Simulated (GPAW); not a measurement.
# GaN (F-43m) in GPAW: settings compared

The runs below take GaN through single point, equation of state, band structure, with TB-mBJ, PBE, mBEEF, r4SCAN, BLYP.

All numbers are computed with GPAW 26.7.0; they aren't measurements. Logs are shortened: lines on timing, memory, paths and dates and some standing lists are left out, and cuts for length are marked. The log counts tension as positive stress, the text compression.

**Experimental background.**

From a printed reference work, textbook, for a bulk crystal of GaN at 0 K: band gap 3.299 eV (direct).

The results are compared with them further down.

## 1. The structure

Symmetry: F-43m, No. 216, cubic system. The conventional cell has a = 4.507 Å, b = 4.507 Å, c = 4.507 Å, α = 90.00°, β = 90.00°, γ = 90.00°. Ga (site symmetry -43m) has 4 N at 1.95 Å as nearest neighbours. N (site symmetry -43m) is surrounded by 4 Ga at 1.95 Å.

The cell is a database's computed one.

## 2. Single point, TB-mBJ

The input, run.py:

```python
from ase.dft.bandgap import bandgap
from ase.io import read, write
from gpaw import GPAW, PW

atoms = read('POSCAR')

calc = GPAW(mode=PW(800),
            xc='TB09',
            kpts={'size': (10, 10, 10), 'gamma': True},
            occupations={'name': 'fermi-dirac', 'width': 0.05},
            nbands=11,
            convergence={'density': 1e-05, 'energy': 1e-05},
            eigensolver='cg',
            maxiter=150,
            txt='gpaw.txt')
atoms.calc = calc
energy = atoms.get_potential_energy()
calc.write('gs.gpw')
write('result.traj', atoms)
print('Fermi level:', round(calc.get_fermi_level(), 4), 'eV')
print(f'Gap: {bandgap(calc)[0]:.4f} eV, direct: {bandgap(calc, direct=True)[0]:.4f} eV')
```

The input, POSCAR:

```
GaN
1.0
    0.0000000000      2.2535006075      2.2535006075
    2.2535006075      0.0000000000      2.2535006075
    2.2535006075      2.2535006075      0.0000000000
Ga N
1 1
Direct
    0.0000000000      0.0000000000      0.0000000000
    0.2500000000      0.2500000000      0.2500000000
```

Potentials or basis: GPAW PAW data sets for LDA (gpaw-data 1.2.1), pw.

On the command line:

```
$ OMP_NUM_THREADS=1 python run.py
```

gpaw.txt:

```text
___ ___ ___ _ _ _
 |   |   |_  | | | |
 | | | | | . | | | |
 |__ |  _|___|_____|  26.7.0
 |___|_|

Input parameters:
  convergence: {density: 1e-05,
                energy: 1e-05}
  eigensolver: cg
  kpts: {gamma: True,
         size: (10, 10, 10)}
  maxiter: 150
  mode: {ecut: 800.0,
         name: pw}
  nbands: 11
  occupations: {name: fermi-dirac,
                width: 0.05}
  xc: TB09

System changes: positions, numbers, cell, pbc, initial_charges, initial_magmoms

Initialize ...

species:
  Ga:
    name:    Gallium
    Z:       31.0
    valence: 3
    core:    28
    charge:  0.0  # [|e|]
    compensation charges:
      type: gauss
      rc: 0.37  # [Å]
      lmax: 2
    cutoffs:
      filter: 2.06  # [Å]
      core: 4.17  # [Å]
    projectors
    | kind |    occ | energy [eV] | rcut [Å] |
    |------|--------|-------------|----------|
    |   4s |  2.000 |      -9.167 |    1.164 |
    |   4p |  1.000 |      -2.734 |    1.164 |
    |    s |        |      18.045 |    1.164 |
    |    p |        |      24.478 |    1.164 |
    |    d |        |       0.000 |    1.164 |

    Using partial waves for Ga as LCAO basis

  N:
    name:    Nitrogen
    Z:       7.0
    valence: 5
    core:    2
    charge:  0.0  # [|e|]
    compensation charges:
      type: gauss
      rc: 0.18  # [Å]
      lmax: 2
    cutoffs:
      filter: 1.11  # [Å]
      core: 0.96  # [Å]
    projectors
    | kind |    occ | energy [eV] | rcut [Å] |
    |------|--------|-------------|----------|
    |   2s |  2.000 |     -18.420 |    0.603 |
    |   2p |  3.000 |      -7.237 |    0.529 |
    |    s |        |       8.791 |    0.603 |
    |    p |        |      19.974 |    0.529 |
    |    d |        |       0.000 |    0.577 |

    Using partial waves for N as LCAO basis

Reference energy: -54278.930546  # eV

Spin-paired calculation

Convergence criteria:
 Maximum [total energy] change in last 3 cyles: 1e-05 eV / valence electron
 Maximum integral of absolute [dens]ity change: 1e-05 electrons / valence electron
 Maximum integral of absolute [eigenst]ate change: 4e-08 eV^2 / valence electron
 Maximum number of scf [iter]ations: 150
 (Square brackets indicate name in SCF output, whereas a 'c' in
 the SCF output indicates the quantity has converged.)

Symmetries present (total): 24

  ( 1  0  0)  ( 1  0  0)  ( 1  0 -1)  ( 1  0 -1)  ( 1 -1  0)  ( 1 -1  0)
  ( 0  1  0)  ( 0  0  1)  ( 0  1 -1)  ( 0  0 -1)  ( 0 -1  1)  ( 0 -1  0)
  ( 0  0  1)  ( 0  1  0)  ( 0  0 -1)  ( 0  1 -1)  ( 0 -1  0)  ( 0 -1  1)

  ( 0  1  0)  ( 0  1  0)  ( 0  1 -1)  ( 0  1 -1)  ( 0  0  1)  ( 0  0  1)
  ( 1  0  0)  ( 0  0  1)  ( 1  0 -1)  ( 0  0 -1)  ( 1  0  0)  ( 0  1  0)
  ( 0  0  1)  ( 1  0  0)  ( 0  0 -1)  ( 1  0 -1)  ( 0  1  0)  ( 1  0  0)

  ( 0  0 -1)  ( 0  0 -1)  ( 0 -1  1)  ( 0 -1  1)  ( 0 -1  0)  ( 0 -1  0)
  ( 1  0 -1)  ( 0  1 -1)  ( 1 -1  0)  ( 0 -1  0)  ( 1 -1  0)  ( 0 -1  1)
  ( 0  1 -1)  ( 1  0 -1)  ( 0 -1  0)  ( 1 -1  0)  ( 0 -1  1)  ( 1 -1  0)

  (-1  1  0)  (-1  1  0)  (-1  0  1)  (-1  0  1)  (-1  0  0)  (-1  0  0)
  (-1  0  1)  (-1  0  0)  (-1  1  0)  (-1  0  0)  (-1  1  0)  (-1  0  1)
  (-1  0  0)  (-1  0  1)  (-1  0  0)  (-1  1  0)  (-1  0  1)  (-1  1  0)

1000 k-points: 10 x 10 x 10 Monkhorst-Pack grid + [1/20,1/20,1/20]
47 k-points in the irreducible part of the Brillouin zone
       k-points in crystal coordinates                weights
   0:     0.00000000    0.00000000    0.00000000          1/1000
   1:     0.10000000    0.10000000    0.00000000          6/1000
   2:     0.10000000    0.10000000    0.10000000          8/1000
   3:     0.20000000    0.10000000    0.10000000         12/1000
   4:     0.20000000    0.20000000    0.00000000          6/1000
   5:     0.20000000    0.20000000    0.10000000         24/1000
   6:     0.20000000    0.20000000    0.20000000          8/1000
   7:     0.30000000    0.20000000    0.10000000         24/1000
   8:     0.30000000    0.20000000    0.20000000         24/1000
   9:     0.30000000    0.30000000    0.00000000          6/1000
          ...
  46:     0.50000000    0.50000000    0.50000000          4/1000

Wave functions: Plane wave expansion
  Cutoff energy: 800.000 eV
  Number of coefficients (min, max): 1156, 1243
  Pulay-stress correction: 0.000000 eV/Ang^3 (de/decut=0.000000)
  Using FFTW library
  ScaLapack parameters: grid=1x1, blocksize=None
  Wavefunction extrapolation:
    Improved wavefunction reuse through dual PAW basis

Occupation numbers: Fermi-Dirac:
  width: 0.0500  # eV

Eigensolver
   CG(niter=4, rtol=3.0e-01)

Densities:
  Coarse grid: 21*21*21 grid
  Fine grid: 42*42*42 grid
  Total Charge: 0.000000

Density mixing:
  Method: separate
  Backend: msr1
  Linear mixing parameter: 0.05
  old densities: 10
  Width of damping distribution: 1.1
  Damping of long wavelength oscillations: 20

Hamiltonian:
  XC and Coulomb potentials evaluated on a 42*42*42 grid
  Using the TB09 Exchange-Correlation functional
  External potential:
    NoExternalPotential

XC parameters: TB09 with 2 nearest neighbor stencil

Number of atoms: 2
Number of atomic orbitals: 8
Number of bands in calculation: 11
Number of valence electrons: 8
Bands to converge: occupied

... initialized

Initializing position-dependent things.

Density initialized from atomic densities
Creating initial wave functions:
  8 bands from LCAO basis set
  3 bands from random numbers

           N
       Ga

Atomic positions and initial magnetic moments

Positions:
   0 Ga     0.000000    0.000000    0.000000    ( 0.0000,  0.0000,  0.0000)
   1 N      1.126750    1.126750    1.126750    ( 0.0000,  0.0000,  0.0000)

Unit cell:
           periodic     x           y           z      points  spacing
  1. axis:    yes    0.000000    2.253501    2.253501    21     0.1239
  2. axis:    yes    2.253501    0.000000    2.253501    21     0.1239
  3. axis:    yes    2.253501    2.253501    0.000000    21     0.1239

  Lengths:   3.186931   3.186931   3.186931
  Angles:   60.000000  60.000000  60.000000

Effective grid spacing dv^(1/3) = 0.1352

iter:   1  2131.321230
iter:   2  2141.151106   +1.50  -0.37
iter:   3  2137.397780   +0.99  -0.95
iter:   4  2141.728204   +0.30  -0.87
iter:   5  2142.795629   -0.09  -0.92
iter:   6  2145.712167   -0.23  -0.90
iter:   7  2149.616067   -0.04  -1.24
iter:   8  2150.040572   -0.69  -1.28
iter:   9  2150.219332   -1.48  -1.32
iter:  10  2148.999263   -1.38  -1.33
[... 56 further cycles ...]
iter:  67  2147.778524   -6.80  -4.45
iter:  68  2147.777600   -7.25  -4.64
iter:  69  2147.777866   -7.60c -5.61c
iter:  70  2147.777695   -8.27c -5.53c
iter:  71  2147.777625   -8.30c -5.45c
iter:  72  2147.777533   -8.61c -5.37c
iter:  73  2147.777588   -8.66c -5.51c
iter:  74  2147.777506   -8.53c -5.43c
iter:  75  2147.777502   -8.61c -5.66c
iter:  76  2147.777486c  -8.73c -5.58c

Converged after 76 iterations.

Dipole moment: (-0.940062, -0.940062, -0.940062) |e|*Ang

Energy contributions relative to reference atoms: (reference = -54278.930546)

Kinetic:        +14.909611
Potential:       -9.800153
External:        +0.000000
XC:            +2142.630540
Entropy (-ST):   -0.000000
Local:           +0.037487
SIC:             +0.000000
--------------------------
Free energy:   +2147.777486
Extrapolated:  +2147.777486

Showing only first 2 kpts
 Kpt  Band  Eigenvalues  Occupancy
  0     2      6.80044    2.00000
  0     3      6.80061    2.00000
  0     4     10.02593    0.00000
  0     5     18.63560    0.00000

  1     2      6.52092    2.00000
  1     3      6.52103    2.00000
  1     4     10.98766    0.00000
  1     5     17.83142    0.00000

Fermi level: 8.19477

Gap: 3.225 eV
Transition (v -> c):
  (s=0, k=0, n=3, [0.00, 0.00, 0.00]) -> (s=0, k=0, n=4, [0.00, 0.00, 0.00])
No difference between direct/indirect transitions
Writing to gs.gpw (mode='')
```

Wall time 96 s (1 thread of Arm Neoverse V1, shared host); peak memory 0.21 GiB.

Results:

```yaml
Band_gap_on_the_k_mesh: 3.23 eV, direct
```

Caveat: a model potential gives levels but no total energy; the PAW data sets were made with another functional, which shifts forces and pressure a little.

## 3. Equation of state, PBE

The input, run.py:

```python
from ase.eos import EquationOfState
from ase.io import Trajectory, read
from ase.units import GPa
from gpaw import GPAW

atoms = read('POSCAR')

traj = Trajectory('eos.traj', 'w')
volumes, energies = [], []
for x in [0.94, 0.96, 0.98, 1.0, 1.02, 1.04, 1.06]:
    a = atoms.copy()
    a.set_cell(atoms.cell * x**(1 / 3), scale_atoms=True)
    calc = GPAW(mode='lcao',
                h=0.18,
                basis='dz(dzp)',
                xc='PBE',
                kpts={'size': (10, 10, 10), 'gamma': True},
                occupations={'name': 'fermi-dirac', 'width': 0.05},
                convergence={'density': 1e-05, 'energy': 1e-05},
                maxiter=150,
                txt=f'eos-{x:.2f}.txt')
    a.calc = calc
    energies.append(a.get_potential_energy(force_consistent=True))
    volumes.append(a.get_volume())
    calc.write(f'eos-{x:.2f}.gpw')
    traj.write(a)
    print(f'{x:.2f} {volumes[-1]:10.4f} A^3 {energies[-1]:14.6f} eV', flush=True)

v0, e0, B = EquationOfState(volumes, energies, eos='birchmurnaghan').fit()
print(f'V0 = {v0:.4f} A^3, E0 = {e0:.6f} eV, B0 = {B / GPa:.2f} GPa')
```

POSCAR is that of step 2.

Potentials or basis: GPAW PAW data sets (gpaw-data 1.2.1), lcao:dz(dzp).

On the command line:

```
$ OMP_NUM_THREADS=1 python run.py
```

Standard output:

```text
__  _  _
 | _ |_)|_||  |
 |__||  | ||/\| - 26.7.0

Input parameters:
  mode=LCAO(),
  basis={'default': 'dz(dzp)'},
  convergence={'density': 1e-05, 'energy': 1e-05},
  h=0.18,
  kpts=MonkhorstPack(size=(10, 10, 10), gamma=True),
  maxiter=150,
  occupations=Occupations(name='fermi-dirac', width=0.05),
  xc=XC(name='PBE')

           N
       Ga

Atoms  # Å, Bohr magnetons
|   | symbol |        x |        y |        z |    initial magnetic moments |
|---|--------|----------|----------|----------|-----------------------------|
| 0 |     Ga | 0.000000 | 0.000000 | 0.000000 | ( 0.0000,  0.0000,  0.0000) |
| 1 |      N | 1.103749 | 1.103749 | 1.103749 | ( 0.0000,  0.0000,  0.0000) |

Unit cell  # Å
| periodic |        x |        y |        z |  lengths |    angles |
|----------|----------|----------|----------|----------|-----------|
|      yes | 0.000000 | 2.207498 | 2.207498 | 3.121873 | 60.000000 |
|      yes | 2.207498 | 0.000000 | 2.207498 | 3.121873 | 60.000000 |
|      yes | 2.207498 | 2.207498 | 0.000000 | 3.121873 | 60.000000 |

Number of symmetries: 24
Symmetry operations  # r_c * U_cc + t_c -> r_c
|    | kind |            matrix            |
|----|------|------------------------------|
|  0 |  E   |  1, 0, 0,  0, 1, 0,  0, 0, 1 |
|  1 |  σ   |  1, 0, 0,  0, 0, 1,  0, 1, 0 |
|  2 |  σ   |  1, 0,-1,  0, 1,-1,  0, 0,-1 |
|  3 |  C3  |  1, 0,-1,  0, 0,-1,  0, 1,-1 |
|  4 |  C3  |  1,-1, 0,  0,-1, 1,  0,-1, 0 |
|  5 |  σ   |  1,-1, 0,  0,-1, 0,  0,-1, 1 |
|  6 |  σ   |  0, 1, 0,  1, 0, 0,  0, 0, 1 |
|  7 |  C3  |  0, 1, 0,  0, 0, 1,  1, 0, 0 |
[... 323 lines left out ...]
  Good broyden scale: 1.0
  Trust region scale: 1.0
  Backstep threshold: 4.0
  History deletion threshold: 6.0
  Fourier metric: weight=20.0, sigma=0.015

occupation numbers:
  Fermi-Dirac:
    width: 0.0500  # eV

FastPoissonSolver using
    Stencil: 12*3+1=37 point O(h^6) finite-difference Laplacian
    FFT axes: [np.int64(0), np.int64(1), np.int64(2)]
    FST axes: []

xc functional:
  name: PBE with 2 nearest neighbor stencil
interpolation: tri-quintic # 5. degree polynomial

convergence criteria:
- Maximum integral of absolute [dens]ity change: 1e-05 electrons / valence electron
- Maximum [total energy] change in last 3 cyles: 1e-05 eV / valence electron
- Maximum integral of absolute [eigenst]ate change: 4e-08 eV^2 / valence electron
maximum number of iterations: 150

SCF iterations
|iter     | |      energy | eigst |  dens |
|---------|-|-------------|-------|-------|
|iter:   1| |  -12.340673 |      c|       |
|iter:   2| |  -11.984492 |      c| -0.63 |
|iter:   3| |  -10.970890 |      c| -0.69 |
|iter:   4| |  -10.965012 |      c| -1.43 |
|iter:   5| |  -10.963357 |      c| -1.71 |
|iter:   6| |  -10.963360 |      c| -3.47 |
|iter:   7| |  -10.963363c|      c| -3.83 |
|iter:   8| |  -10.963363c|      c| -5.08c|

Converged in 8 steps
Energy contributions relative to reference atoms: (reference = -54366.393033)

Energy contributions:
  Kinetic:          68.251845
  Coulomb:         -60.060413
  Zero:              0.502513
  External:          0.000000
  Xc:              -19.657309
  Entropy:          -0.000000
  Spinorbit:         0.000000
  ----------------------------
  Free energy:     -10.963363
  Extrapolated:    -10.963363

dipole moment: (-12.355772, -12.355772, -12.355772)  # |e|*Ang

Fermi level: 8.631
Eigenvalues  # (at kpt = [0.000, 0.000, 0.000])
| band index |      eig [eV] | occ [0-2] |
|------------|---------------|-----------|
|          0 |        -9.247 |     2.000 |
|          1 |         7.348 |     2.000 |
|          2 |         7.348 |     2.000 |
|          3 |         7.360 |     2.000 |
|          4 |         9.533 |     0.000 |
|          5 |        18.370 |     0.000 |
|          6 |        18.370 |     0.000 |
|          7 |        18.370 |     0.000 |

Gap: 2.173 eV
Transition (v -> c):
  (s=0, k=0, n=3, [0.00, 0.00, 0.00]) -> (s=0, k=0, n=4, [0.00, 0.00, 0.00])
No difference between direct/indirect transitions
# Writing to eos-0.94.gpw (mode='')
```

stdout:

```text
0.94    21.5145 A^3     -10.963363 eV
0.96    21.9722 A^3     -11.061912 eV
0.98    22.4300 A^3     -11.141160 eV
1.00    22.8877 A^3     -11.203101 eV
1.02    23.3455 A^3     -11.248639 eV
1.04    23.8033 A^3     -11.279513 eV
1.06    24.2610 A^3     -11.297664 eV
<dir> UserWarning: The minimum volume of your fit is not in your volumes.  You may not have a minimum in your dataset!
  warnings.warn(
V0 = 24.7244 A^3, E0 = -11.303385 eV, B0 = 207.47 GPa
```

Run time: 3.3 min. Hardware: 1 thread of Arm Neoverse V1, shared host; peak memory 0.21 GiB.

The run converged, but some of its settings lie outside the range that counts as converged, so its numbers aren't taken as properties of the crystal.

What came out:

```
Equilibrium volume : 12.36 Å³/atom (rough: see the caveat)
Bulk modulus       : 207 GPa (rough)
```

Caveat: the data sets keep Ga 3d, Li 1s and Be 1s frozen, and some such compounds lay over 1.5 % in volume off other programs; the minimum lies near or beyond the end of the volumes run; the basis of atomic orbitals isn't converged, which shifts pressures, moduli and gaps.

## 4. Equation of state, mBEEF

The input, run.py:

```python
from ase.eos import EquationOfState
from ase.io import Trajectory
from ase.spacegroup import crystal
from ase.units import GPa
from gpaw import GPAW, PW

# Ga 4a
# N 4d
atoms = crystal(['Ga', 'N'],
                basis=[[0.0, 0.0, 0.0],
                       [0.25, 0.25, 0.75]],
                spacegroup=216, setting=1,  # F-43m
                cellpar=[4.50700122, 4.50700122, 4.50700122, 90.0, 90.0, 90.0],
                primitive_cell=True)

traj = Trajectory('eos.traj', 'w')
volumes, energies = [], []
for x in [0.94, 0.96, 0.98, 1.0, 1.02, 1.04, 1.06]:
    a = atoms.copy()
    a.set_cell(atoms.cell * x**(1 / 3), scale_atoms=True)
    calc = GPAW(mode=PW(800),
                xc='mBEEF',
                kpts={'size': (10, 10, 10), 'gamma': True},
                occupations={'name': 'fermi-dirac', 'width': 0.05},
                nbands=11,
                convergence={'density': 1e-05, 'energy': 1e-05},
                maxiter=150,
                txt=f'eos-{x:.2f}.txt')
    a.calc = calc
    energies.append(a.get_potential_energy(force_consistent=True))
    volumes.append(a.get_volume())
    p = -a.get_stress()[:3].mean() / GPa
    calc.write(f'eos-{x:.2f}.gpw')
    traj.write(a)
    print(f'{x:.2f} {volumes[-1]:10.4f} A^3 {energies[-1]:14.6f} eV {p:9.3f} GPa', flush=True)

v0, e0, B = EquationOfState(volumes, energies, eos='birchmurnaghan').fit()
print(f'V0 = {v0:.4f} A^3, E0 = {e0:.6f} eV, B0 = {B / GPa:.2f} GPa')
```

Potentials or basis: GPAW PAW data sets (gpaw-data 1.2.1), pw.

On the command line:

```
$ OMP_NUM_THREADS=1 python run.py
```

Run time: 7.3 min. Hardware: 1 thread of Arm Neoverse V1, shared host; peak memory 0.55 GiB.

Results (log left out):

```yaml
Equilibrium_volume: "11.77 Å³/atom (rough: see the caveat)"
Bulk_modulus: 202 GPa (rough)
```

Energy against volume, from the lowest point:
```tsv
volume (Å³/atom)	energy (meV/atom)
10.757	64.47
10.986	36.75
11.215	17.37
11.444	5.39
11.673	0.00
11.902	0.25
12.131	6.11
```

Caveat: the data sets keep Ga 3d, Li 1s and Be 1s frozen, and some such compounds lay over 1.5 % in volume off other programs; the PAW data sets were made with another functional, which shifts forces and pressure a little.

(Continued in part 2 of 2.)
